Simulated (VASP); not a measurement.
**YbN: equation of state with PBE**

YbN:

```
CELL_PARAMETERS angstrom
0.00000 2.39260 2.39260
2.39260 0.00000 2.39260
2.39260 2.39260 0.00000
ATOMIC_POSITIONS crystal
Yb 0.00000 0.00000 0.00000
N 0.50000 0.50000 0.50000
```

| Property | Result |
| --- | --- |
| Program | VASP 6.6.1 |
| Task | equation of state |
| Functional | PBE |
| Potentials or basis | VASP PAW PBE potentials, release 64 (Yb, N) |
| Cutoff | 520 eV |
| k mesh | 10 × 10 × 10 |
| Occupations | fermi-dirac, width 0.05 eV |
| Spin | collinear spin, ferromagnetic start |
| Starting moments | [1.0, 0.0] μB |

```json
{
  "Equilibrium volume": "13.90 Å³/atom",
  "Bulk modulus": "141 GPa",
  "Pressure derivative of the bulk modulus": "4.4"
}
```

Energy against volume, from the lowest point:
```csv
volume (Å³/atom),energy (meV/atom)
12.875,37.71
13.149,19.33
13.423,7.36
13.697,1.12
13.970,0.00
14.244,3.52
14.518,11.21
```

All runs of the series together: 22 min on 1 thread of Intel(R) Xeon(R) Platinum 8559C (Emerald Rapids), with other jobs on the host.

Caveat: without U or exact exchange the f levels are misplaced, which can close gaps and shift moments and volumes. PBE usually gives volumes a little too large and moduli too small.
